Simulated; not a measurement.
Nb2SnC:

```
Sn Nb C
1.0
     3.28321    0.00000    0.00000
    -1.64160    2.84334    0.00000
     0.00000    0.00000   13.76861
Sn Nb C
2 4 2
Direct
  0.66667 0.33333 0.25000
  0.33333 0.66667 0.75000
  0.66667 0.33333 0.91668
  0.66667 0.33333 0.58332
  0.33333 0.66667 0.41668
  0.33333 0.66667 0.08332
  0.00000 0.00000 0.50000
  0.00000 0.00000 0.00000
```

The cell comes from a database or a generator and needn't be the stable form of this composition.

Base run:

| Item | Value |
| --- | --- |
| Program | unnamed code |
| Functional | r2SCAN |
| Potentials or basis | built-in PAW |
| Cutoff | 500 eV |
| Density cutoff | 2000 eV |
| k mesh | 9 × 9 × 2 |
| Occupations | fermi-dirac, width 0.05 eV |
| Spin | no spin polarisation |

Its results: band gap on the k mesh none (metal or under the smearing width); pressure -2.4 GPa; largest force 0.372 eV/Å.

Question: The run is repeated on the same cell with these changes: functional from r2SCAN to LDA; cutoff from 500 eV to 420 eV; density cutoff from 2000 eV to 1680 eV. What comes out?

Answer: Band gap on the k mesh none (metal or under the smearing width); pressure -10.0 GPa; largest force 0.662 eV/Å.

Caveats: the PAW data sets come from PBE, with cores solved anew for the run's functional, which leaves a small shift of forces and pressure.

Not every run made on this cell is shown here.

Wall time of the runs with 8 atoms in the input: LDA band structure, 23 s; r2SCAN band structure, 41 s. They ran on 4 threads of Intel Xeon at 2.5 GHz (Skylake/Cascade Lake). The times give a sense of scale, and aren't a controlled comparison. The hosts were shared with other jobs. The program was a development build.
